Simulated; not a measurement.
**LiGaGe: relaxing cell and atoms**

Aim: in LiGaGe, a database entry, slightly rescaled, relax cell and atoms, then read levels, charges and fields where it ends.

All numbers below are computed with an electronic-structure code (DFT, PBE, no spin polarisation, plane waves, PAW).

### Step 1. The cell

It takes space group P6_3mc (No. 186, hexagonal). Conventional cell: a = 4.226 Å, b = 4.226 Å, c = 6.866 Å, α = 90.00°, β = 90.00°, γ = 120.00°. Around Ga (site symmetry 3m) lie 4 Ge at 2.56 to 2.64 Å and 3 Li at 2.76 Å. Ge (site symmetry 3m) is surrounded by 4 Ga at 2.56 to 2.64 Å and 3 Li at 2.79 Å. Around Li (site symmetry 3m) lie 3 Ga at 2.76 Å and 3 Ge at 2.79 Å.

Coordinates:

```
CELL_PARAMETERS angstrom
4.22590 0.00000 0.00000
-2.11295 3.65974 0.00000
0.00000 0.00000 6.86570
ATOMIC_POSITIONS crystal
Ga 0.33330 0.66670 0.05900
Ga 0.66660 0.33330 0.55900
Ge 0.33330 0.66670 0.44400
Ge 0.66660 0.33330 0.94400
Li 0.00000 0.00000 0.24700
Li 0.00000 0.00000 0.74700
```

The first density is read from a saved solution for the starting cell.

### Step 2. Relaxing

File input.yaml:

```yaml
crystal:
  lattice:
    - [4.225903, 0.0, 0.0]
    - [-2.112952, 3.659744, 0.0]
    - [0.0, 0.0, 6.865701]
  atoms:
    - { symbol: Ga, position: [0.3333, 0.6667, 0.059] }
    - { symbol: Ga, position: [0.6666, 0.3333, 0.559] }
    - { symbol: Ge, position: [0.3333, 0.6667, 0.444] }
    - { symbol: Ge, position: [0.6666, 0.3333, 0.944] }
    - { symbol: Li, position: [0.0, 0.0, 0.247] }
    - { symbol: Li, position: [0.0, 0.0, 0.747] }
  symmetry: { tolerance: 0.0003 }
kpoints:
  mp_grid: { grid: [9, 9, 5], shift: [0, 0, 0] }
magnetization:
  spin_polarized: false
scf:
  occupations: { method: fermi_dirac }
  lower_state_search: "off"
hamiltonian:
  pseudopotentials: { kind: paw }
  xc: pbe
basis:
  ecutwfc: 420
  fft_grid_basis: typed
relax:
  max_steps: 60
  cell: { p_target: 0.0 }
output:
  forces: true
  stress: true
  eigenvalues: true
  bader: true
  populations: true
  elf: true
  write_potential: true
  volumetric_format: npy
  dos:
    e_range: [-12, 8]
    de: 0.05
    projected: { site_lists: { Ga: [Ga], Ge: [Ge], Li: [Li] } }
  write_density: true
checkpoint:
  read: saved_state
```

Launch:

```bash
$ dft run input.yaml --threads 2 --pin off --max-ram 3584MiB --backend cpu --events-out ev --progress --plain --runs-dir out
```

Log, cut to the lines that bear on the results:

```text
Warning: the atoms were moved onto the symmetric positions of the space group found under crystal.symmetry.tolerance 3.0e-4 (fractional; no operation is sought that the atoms, as they stand in a round, miss by more than twice it, and no atom is moved by as much as it), and the run uses [...]
Warning: checkpoint.read: basis.xc_grid differs: saved 1, current 2 (points along each axis for each point of the dense box; where the key is left out runs that use forces, runs that use the stress, dielectric runs by a finite field, finite-displacement phonons, runs of [...]
Warning: RAYON_NUM_THREADS=2 ignored (pool sized by the plan → 2); use --threads N
[...]
Pseudopotentials: kind: paw
Pseudopotential: Ga, paw, valence charge 13, recommended cutoff 420 eV (normal), Ga.paw
Pseudopotential: Ge, paw, valence charge 14, recommended cutoff 420 eV (normal), Ge.paw
Pseudopotential: Li, paw, valence charge 3, recommended cutoff 420 eV (normal), Li.paw
Functional definition: PBE
[...]
Crystal: 6 atoms, lattice volume = 106.183 Å³
Basis set: ecut = 420 eV, 2081 PW (Γ), exchange–correlation on 60×60×96 points (8 copies of the dense FFT grid, shifted against one another)
Bands: 36, of which v1, the nominal top of the filled ones, is band 30 counted from 1 (29 counted from 0)
Symmetry: 12 space group operations
Space group: P63mc (ITA 186), of the structure as read, at distance tolerance 1.4e-3 Å
k-points: 36 of 405 (time reversal used)
[...]
SCF iter   1: F=—  HF=-16567.010413 eV  |F-HF|=—  |Δ(HF+E_count)|=         —  Δρ=7.86e-4  dr2=1.02e-3  ethr=1.91e-6  ⟨swp⟩=2.0  Hψ=7246  notcnv=0
[...]
relax step   1: F+E_penalty+E_count = -16567.01042074 eV  Δ(F+E_penalty+E_count) = +0.000e0 eV  max|allowed force component| = 6.585e-2 eV/Å  Δτ_max = 0.0000 Å  P = +0.053 GPa  Ω = 106.183 Å³  (7 SCF iters, dr2 threshold 1.00e-7 eV, accepted)
[...]
relax step   2: F+E_penalty+E_count = -16567.01558795 eV  Δ(F+E_penalty+E_count) = -5.167e-3 eV  max|allowed force component| = 3.335e-2 eV/Å  Δτ_max = 0.0419 Å  P = +0.029 GPa  Ω = 106.158 Å³  energy of the carried Pulay correction = +4.559e-6 eV  (6 SCF iters, dr2 threshold 2.71e-7 eV, accepted)
[...]
```

### Step 3. The log goes on: semilocal partner

The log, continued:

```text
iter 1 solved again at ethr=1.40e-6 eV; its pass at ethr=3.10e-3 eV (dr2=8.39e-4 eV) is discarded
SCF iter   1: F=—  HF=-16567.016510 eV  |F-HF|=—  |Δ(HF+E_count)|=         —  Δρ=1.20e-3  dr2=8.70e-4  ethr=1.40e-6  ⟨swp⟩=2.1  Hψ=5964  notcnv=0
preconditioner: auto → Kerker (q_TF=auto, 2.480 Å⁻¹)  [metal: Δε(μ)=0.018 eV  Ē_g=18.253 eV  σ=0.100 eV  W_gap=0.04  n_scr=22 (ndim 8)  ℏωp=27.0 eV  f_vac=0.000  D(μ)=0.63/eV (n_scr^D=2)]
SCF iter   2: F=—  HF=-16567.016437 eV  |F-HF|=—  |Δ(HF+E_count)|=   7.23e-5  Δρ=6.73e-4  dr2=3.82e-4  ethr=1.40e-6  ⟨swp⟩=1.0  Hψ=1296  notcnv=0
SCF iter   3: F=—  HF=-16567.016368 eV  |F-HF|=—  |Δ(HF+E_count)|=   6.89e-5  Δρ=1.29e-4  dr2=2.17e-5  ethr=6.36e-7  ⟨swp⟩=2.7  Hψ=1930  notcnv=0
SCF iter   4: F=—  HF=-16567.016380 eV  |F-HF|=—  |Δ(HF+E_count)|=   1.14e-5  Δρ=7.00e-5  dr2=4.89e-6  ethr=3.62e-8  ⟨swp⟩=2.0  Hψ=2307  notcnv=0
SCF iter   5: F=—  HF=-16567.016377 eV  |F-HF|=—  |Δ(HF+E_count)|=   3.09e-6  Δρ=2.56e-5  dr2=6.22e-7  ethr=8.16e-9  ⟨swp⟩=2.0  Hψ=2301  notcnv=0
SCF iter   6: F=—  HF=-16567.016377 eV  |F-HF|=—  |Δ(HF+E_count)|=   5.15e-7  Δρ=1.09e-5  dr2=8.28e-8  ethr=1.68e-10  ⟨swp⟩=5.8  Hψ=8182  notcnv=0
SCF iter   7: F=-16567.016377 eV  HF=-16567.016377 eV  |F-HF|=7.11e-9  |Δ(HF+E_count)|=   6.78e-8  Δρ=4.07e-6  dr2=1.01e-8  ethr=1.38e-10  ⟨swp⟩=7.6  Hψ=8066  notcnv=0
SCF 3 converged in 7 iterations: F = -16567.016377 eV  dr2 = 1.01e-8
relax step   3: F+E_penalty+E_count = -16567.01637728 eV  Δ(F+E_penalty+E_count) = -7.893e-4 eV  max|allowed force component| = 4.704e-3 eV/Å  Δτ_max = 0.0166 Å  P = +0.026 GPa  Ω = 106.254 Å³  energy of the carried Pulay correction = -1.311e-5 eV  (7 SCF iters, dr2 threshold 1.01e-7 eV, accepted)
Initial wavefunctions: pseudopotential atomic-orbital guess (no wavefunctions were taken with the density)
iter 1 solved again at ethr=1.45e-7 eV; its pass at ethr=3.10e-3 eV (dr2=8.70e-5 eV) is discarded
SCF iter   1: F=—  HF=-16567.016378 eV  |F-HF|=—  |Δ(HF+E_count)|=         —  Δρ=4.30e-6  dr2=1.13e-8  ethr=1.45e-7  ⟨swp⟩=2.4  Hψ=7653  notcnv=0
eigensolver tolerance schedule: the retry pair's looser diagonalisation over-reported the residual by 7688.39 of it (diagonalisation noise at 0.56 of the residual, at the tolerance the schedule requests for it); recorded, not acted on — ethr = c·dr2/N_el stays at c = 1.0e-1
preconditioner: auto → Kerker (q_TF=auto, 2.480 Å⁻¹)  [metal: Δε(μ)=0.021 eV  Ē_g=18.252 eV  σ=0.100 eV  W_gap=0.05  n_scr=22 (ndim 8)  ℏωp=27.0 eV  f_vac=0.000  D(μ)=0.63/eV (n_scr^D=2)]
SCF iter   2: F=—  HF=-16567.016390 eV  |F-HF|=—  |Δ(HF+E_count)|=   1.19e-5  Δρ=2.97e-6  dr2=6.37e-9  ethr=1.89e-11  ⟨swp⟩=2.8  Hψ=2770  notcnv=0
SCF iter   3: F=—  HF=-16567.016390 eV  |F-HF|=—  |Δ(HF+E_count)|=   1.92e-9  Δρ=1.67e-6  dr2=2.73e-9  ethr=1.06e-11  ⟨swp⟩=2.0  Hψ=1669  notcnv=0
SCF iter   4: F=—  HF=-16567.016390 eV  |F-HF|=—  |Δ(HF+E_count)|=   2.22e-9  Δρ=6.70e-7  dr2=4.84e-10  ethr=4.55e-12  ⟨swp⟩=2.0  Hψ=1559  notcnv=0
SCF iter   5: F=—  HF=-16567.016390 eV  |F-HF|=—  |Δ(HF+E_count)|=  2.69e-10  Δρ=2.94e-7  dr2=8.36e-11  ethr=1.00e-12  ⟨swp⟩=3.0  Hψ=2488  notcnv=0
SCF iter   6: F=-16567.016390 eV  HF=-16567.016390 eV  |F-HF|=1.09e-11  |Δ(HF+E_count)|=  2.91e-11  Δρ=1.22e-7  dr2=1.32e-11  ethr=1.00e-12  ⟨swp⟩=5.0  Hψ=5685  notcnv=0
SCF 4 converged in 6 iterations: F = -16567.016390 eV  dr2 = 1.32e-11
relax step   4: F+E_penalty+E_count = -16567.01639000 eV  Δ(F+E_penalty+E_count) = -1.272e-5 eV  max|allowed force component| = 4.706e-3 eV/Å  Δτ_max = 0.0000 Å  P = +0.026 GPa  Ω = 106.254 Å³  stress off target by 4.48e-2 GPa  SCF on the basis re-selected at this cell (its energy is not comparable with the rows above)  (6 SCF iters)
basis re-selected at this cell: Δ(F+E_penalty+E_count) = -1.272e-5 eV, ΔP = +0.000 GPa vs the last step (what re-selecting the basis moved, of the pressure what is left beyond the Pulay correction that the steps carried, after the strain that the cell walked since its last selection, with what the two solves' SCF thresholds leave and, on support functions, any second-order correction that the steps lacked; it is no measure of the basis error at this ecutwfc). This SCF's stress stands 4.48e-2 GPa from its target on what of the cell is left free (relax.cell.stress_tol is 5.00e-2 GPa) and its largest allowed force component is 4.71e-3 eV/Å (relax.f_tol is 1.00e-2 eV/Å): within both
SCF converged after 6 iterations
Free energy (F): -16567.016390 eV
Harris-Foulkes:  -16567.016390 eV  (|F-HF|=1.09e-11)
Internal energy: -16566.994364 eV  (E = F + TS)
E sigma→0 (E₀):  -16567.005377 eV
Entropy (-TS):   -0.022026 eV (-3.671 meV/atom)
Fermi energy:    8.286104 eV
--- Per-component energies (eV) ---
  E_band       = -571.709070
  E_kinetic    = 497.756063
  E_local      = -9190.820083  (includes V_loc(G=0)·N_el)
  E_nonlocal   = 1616.141954
  E_hartree    = 4123.673498
  E_xc         = -311.569577
  E_vxc        = -273.908808  (∫ρ·V_xc dr)
  E_paw        = -8056.063651  (= ΣΔE_a)
  E_vpaw       = -1468.225604  (= ΣTr[D̂ρ^β])
  E_aug_tail   = 0.000255  (compensation charges beyond the density's cutoff)
  E_ewald      = -5246.112824
  E_smearing   = -0.022026  (= −TS)
  E_closure    = 0.000000  (closes the sum)
  Σ components = -16567.016390   (vs F -16567.016390, Δ=0.00e0)
--- Forces (eV/Å), atoms counted from 1 ---
  atom   1  Ga     0.00000000    -0.00000000     0.00470652
  atom   2  Ga     0.00000000     0.00000000     0.00470652
  atom   3  Ge     0.00000000    -0.00000000    -0.00420111
  atom   4  Ge     0.00000000     0.00000000    -0.00420111
  atom   5  Li    -0.00000000    -0.00000000    -0.00050467
  atom   6  Li     0.00000000     0.00000000    -0.00050467
  max |Σ_I F_I| component: 1.49e-6 eV/Å
--- Stress (GPa, compression-positive) ---
        0.044833       0.000000      -0.000000
       -0.000000       0.044833       0.000000
       -0.000000      -0.000000      -0.010938
  P = ⅓ Tr σ = 0.0262 GPa (0.262 kbar)
--- Band table (eV; the first three rows and the last of 36) ---
  k-point 0: bands = ["-39.0640", "-39.0623", "-16.3535", "-16.3534", "-16.3534", "-16.3534", "-16.3520", "-16.3520", "-16.3366", "-16.3366", "-16.3350", "-16.3350", "-7.0159", "-7.0034", "-7.0034", "-6.9947", "-6.9947", "-6.9906", "-6.9561", "-6.9561", "-6.9493", "-6.9493", "-3.2136", "-1.4547", "1.7762", "7.0428", "7.0428", "8.1026", "8.2879", "8.4337", "8.4337", "8.7318", "9.5620", "9.5620", "10.7048", "12.1308"]
  k-point 1: bands = ["-39.0638", "-39.0625", "-16.3535", "-16.3534", "-16.3533", "-16.3533", "-16.3522", "-16.3522", "-16.3364", "-16.3364", "-16.3351", "-16.3351", "-7.0134", "-7.0028", "-7.0028", "-6.9957", "-6.9957", "-6.9929", "-6.9553", "-6.9553", "-6.9497", "-6.9497", "-3.1063", "-1.7493", "2.2918", "6.7544", "7.1402", "7.1402", "8.2245", "8.2366", "8.2366", "9.6032", "9.7170", "9.7170", "10.9916", "11.5342"]
  k-point 2: bands = ["-39.0634", "-39.0629", "-16.3535", "-16.3534", "-16.3529", "-16.3529", "-16.3525", "-16.3525", "-16.3360", "-16.3360", "-16.3355", "-16.3355", "-7.0069", "-7.0009", "-7.0009", "-6.9991", "-6.9982", "-6.9982", "-6.9532", "-6.9532", "-6.9511", "-6.9511", "-2.7922", "-2.3038", "3.4999", "5.0441", "7.4178", "7.4178", "7.8228", "7.8228", "8.5847", "9.1447", "10.1221", "10.1221", "10.7401", "10.7401"]
  k-point 35: bands = ["-39.0632", "-39.0627", "-16.3540", "-16.3540", "-16.3524", "-16.3517", "-16.3503", "-16.3503", "-16.3353", "-16.3348", "-16.3348", "-16.3348", "-7.0252", "-7.0252", "-6.9876", "-6.9830", "-6.9740", "-6.9740", "-6.9556", "-6.9543", "-6.9543", "-6.9530", "-0.6898", "-0.6898", "1.3895", "1.3895", "3.8906", "4.2647", "6.5231", "6.5231", "9.2468", "9.2468", "10.8463", "12.1693", "12.9958", "12.9958"]
--- Relaxed structure (3 steps of the walk, 3 accepted, 1 SCFs on fresh bases) ---
  F+E_penalty+E_count = -16567.01639000 eV   max|allowed force component| = 4.706e-3 eV/Å   (the final SCF, on the basis selected at the relaxed cell)
  cell:  # Å, volume = 106.2540 Å³
    - [4.229393539242979, 2.8891339279651816e-7, -1.6290692242403723e-19]
    - [-2.114697019827827, 3.6627621031295003, 6.339847299890683e-20]
    - [-2.6466994158564e-19, -3.387130234118381e-20, 6.858963055337639]
  atoms:
    - { symbol: Ga, position: [0.3333333333333333, 0.6666666666666666, 0.05450452163644366] }
    - { symbol: Ga, position: [0.6666666666666667, 0.3333333333333333, 0.5545045216364437] }
    - { symbol: Ge, position: [0.3333333333333333, 0.6666666666666666, 0.4399800071535299] }
    - { symbol: Ge, position: [0.6666666666666667, 0.3333333333333333, 0.9399800071535297] }
    - { symbol: Li, position: [-1.578920555647118e-17, 2.95598346316459e-19, 0.2555154712100264] }
    - { symbol: Li, position: [-1.5789205556471183e-17, 2.955983463164597e-19, 0.7555154712100265] }
--- Löwdin populations: 6 sites ---
  site symbol       q [e]
     0     Ga     13.3898
     1     Ga     13.3898
     2     Ge     14.3368
     3     Ge     14.3368
     4     Li      2.2117
     5     Li      2.2117
  spilling = 0.002056 (of n_electrons = 60.000000)
--- Bader charges: 6 sites ---
  site symbol  charge [e]  shift [e]
     0     Ga     -0.0462     0.0007
     1     Ga     -0.0462     0.0007
     2     Ge     -0.8180     0.0002
     3     Ge     -0.8180     0.0002
     4     Li      0.8642     0.0005
     5     Li      0.8642     0.0005
  estimated error of the sums over rays = 5.5e-4 e
```

Wall time 64 s (2 threads of Arm Neoverse V1, shared host); peak memory 0.44 GiB.

Relaxation path:

```
step  energy from step 1 (eV/cell)  largest force component (eV/Å)  pressure (GPa)  volume (Å³)
   1                        0.0000                          0.0658            0.05       106.18
   2                       -0.0052                          0.0334            0.03       106.16
   3                       -0.0060                          0.0047            0.03       106.25
   4                       -0.0060                          0.0047            0.03       106.25
```

Step 1 is the start. Step 4 repeats the geometry before on a plane-wave basis chosen anew for that cell, so the energy can jump there without any move; the table keeps such jumps.

| input's cell | before | after | change |
| --- | --- | --- | --- |
| a (Å) | 4.226 | 4.229 | +0.1 % |
| b (Å) | 4.226 | 4.229 | +0.1 % |
| c (Å) | 6.866 | 6.859 | -0.1 % |
| volume (Å³/atom) | 17.70 | 17.71 | +0.1 % |

The largest move, 0.06 Å, apart from the change of the cell, is shared by several atoms, Li6 among them.

### Step 4. Density of states

States per cell by energy window, from dos.tsv and pdos.tsv (tetrahedra; eV from the Fermi level):

| from | to | total | Ga s | Ga p | Ge s | Ge p |
| --- | --- | --- | --- | --- | --- | --- |
| -8.0 | -7.0 | 0.05 | 0.02 | 0.00 | 0.00 | 0.02 |
| -7.0 | -6.0 | 2.04 | 0.85 | 0.21 | 0.18 | 0.74 |
| -6.0 | -5.0 | 1.03 | 0.32 | 0.16 | 0.18 | 0.36 |
| -5.0 | -4.0 | 1.05 | 0.13 | 0.33 | 0.10 | 0.44 |
| -4.0 | -3.0 | 2.30 | 0.13 | 0.87 | 0.10 | 1.11 |
| -3.0 | -2.0 | 2.48 | 0.10 | 0.93 | 0.08 | 1.29 |
| -2.0 | -1.0 | 2.42 | 0.06 | 0.86 | 0.05 | 1.39 |
| -1.0 | 0.0 | 0.62 | 0.01 | 0.19 | 0.01 | 0.40 |
| 0.0 | 1.0 | 1.68 | 0.34 | 0.43 | 0.27 | 0.34 |
| 1.0 | 2.0 | 2.65 | 0.39 | 0.78 | 0.29 | 0.70 |

The bands computed are complete only to about 2.5 eV above the Fermi level.

### Step 5. Charges

Gathered by element (positive charge: electrons given up): Löwdin charges also hold the electrons that the projection spills.

| element | atoms | Bader charge (e) | Bader volume (Å³) | Löwdin charge (e) |
| --- | --- | --- | --- | --- |
| Ga | 2 | -0.05 | 21.4 | -0.39 |
| Ge | 2 | -0.82 | 27.8 | -0.34 |
| Li | 2 | +0.86 | 4.0 | +0.79 |

Löwdin charges rest on a small set of atomic orbitals that misses 0.2 % of the electrons, so they need not add up to the cell's charge and can differ from Bader's even in sign.

### Step 6. Fields in real space

Maps in the plane spanned by b and c at height 0.333 along a (axes of the input's cell), one cell: b runs left to right (13 points from zero), c bottom to top (21 points), 90° apart. Inside the augmentation spheres the fields are the smooth ones.

Valence density. Ten steps from '0' (0.04 e/Å³) to '9' (45.80 e/Å³), finer at the low end (step k begins (100^(k/10) - 1)/99 of the way up):
```
0000000122110
0000000000000
0000000000000
0000000000000
0000000000000
0000000000000
0000000000000
0000000000000
0000000111100
0000001233210
0000001378521
0000001499621
0000001256310
0000000122110
0000000011100
0000000011000
0000000111100
0000000133210
0000001378410
0000001499620
0000001266310
```

ELF. Ten even steps from '0' (0.00) to '9' (0.63):
```
9888985433448
8888886444467
7888765443445
5677542111123
3555421000012
3455321111112
4555443333333
6555667766776
7655789766689
8656897533579
9756897300168
9656896201158
7534786410368
6322577655678
4111368998997
3101257999986
3211356555565
5433454422345
7656664200145
8878864103045
9988974200246
```

Atoms within 0.2 Å of the plane, in fractions of b and c: Ga at (0.67, 0.05), Ge at (0.67, 0.44).

Along short contacts, where the density is least:

```
contact  length (Å)  minimum at (fraction)  density (e/Å³)   ELF
Ga1–Ge4       2.565                   0.47           0.375  0.62
```

```
fraction  Ga1–Ge4
     0.2     3.87
     0.3    0.793
     0.4    0.423
     0.5    0.377
     0.6    0.473
     0.7    0.891
     0.8     4.09
```

(Smooth valence density in e/Å³ at fractions of each contact.)

### Step 7. What came out

```
                                                 quantity                                                                       value
                                                    moves                                                                           2
                                            energy gained                                                                1.0 meV/atom
                                             largest move                                                                 0.06 Å (Li)
                     space group (0.01 Å), before / after                                                             P6_3mc / P6_3mc
                                                     cell  a = 4.229 Å, b = 4.229 Å, c = 6.859 Å, α = 90.00°, β = 90.00°, γ = 120.00°
                                                   volume                                                      17.71 Å³/atom (+0.1 %)
                                      pressure at the end                                                                    0.03 GPa
           formation energy (elements from separate runs)                                                               -0.27 eV/atom
                                                character                                                                       metal
density of states, mean within 0.25 eV of the Fermi level                                                        0.24 per eV per cell
                                            Bader charges                                              Ga -0.05, Ge -0.82, Li +0.86 e
```

**Reading.** The volume grew by 0.1 %, and the largest move of an atom is 0.06 Å apart from the change of the cell. With 12 symmetry operations imposed, the end may be a saddle point towards distortions that break them. Bands barely cross the Fermi level: a semimetal or poor metal at this level, where functional and spin-orbit coupling decide; within 0.25 eV of the Fermi level the density of states averages 0.24 per eV per cell, mostly Ge p (28 %), Ga p (23 %) and Ga s (18 %). Set against separate runs on the elements (alpha-Ga (Cmce), Ge diamond, Li bcc), it forms at -0.27 eV per atom, so it is bound against them, though other compounds may compete. Li loses most charge (+0.86 e on average) and Ge gains most (-0.82 e).
